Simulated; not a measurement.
YbAs, DFT, r2SCAN, PAW with the program's default frozen-core files, scalar-relativistic, run on 1 thread of AMD EPYC 9R45 96-Core Processor (Zen 5) on a shared host.

Structure from Materials Project entry mp-600 (possibly hypothetical), not relaxed further. The listed cell was then made from it by scaling, straining or moving an atom.

Command: `dft run input.yaml --threads 1 --pin off --max-ram 3072MiB --backend cpu --events-out ev --progress --plain --runs-dir out`

```yaml
crystal:
  lattice:
    - [0.0, 2.9413103697, 3.07465712]
    - [2.9413103697, 0.0, 3.07465712]
    - [2.9413103697, 2.9413103697, 0.0]
  atoms:
    - { symbol: Yb, position: [0.5, 0.5, 0.5] }
    - { symbol: As, position: [0.0, 0.0, 0.0] }
kpoints:
  mp_grid: { grid: [11, 11, 11] }
scf:
  occupations: { method: fermi_dirac, width: 0.05 }
hamiltonian:
  xc: r2scan
  pseudopotentials: { kind: paw }
output:
  forces: true
  stress: true
  eigenvalues: true
  efg: { contact_densities: true }
  write_density: true
  write_potential: true
  elf: true
  volumetric_format: npy
```

Problem. How large is the problem that the program sets up?

Solution. 126 irreducible k-points, 1379 plane waves at Γ, 24 bands.

Problem. Estimate the wall time and the peak memory.

Solution. 14 s of wall time for 12 SCF iterations, with a peak of 0.72 GiB. Times on shared machines scatter by tens of per cent.

Problem. And the same cell and mesh by LAPW (all electrons), asked for forces, stress, eigenvalues, on the same hardware?

Solution. 26 s, peak memory 0.81 GiB.

Problem. And the same cell and mesh by crystal-made all-electron datasets, asked for forces, stress, eigenvalues, efg, on the same hardware?

Solution. 41 s, peak memory 1.1 GiB.
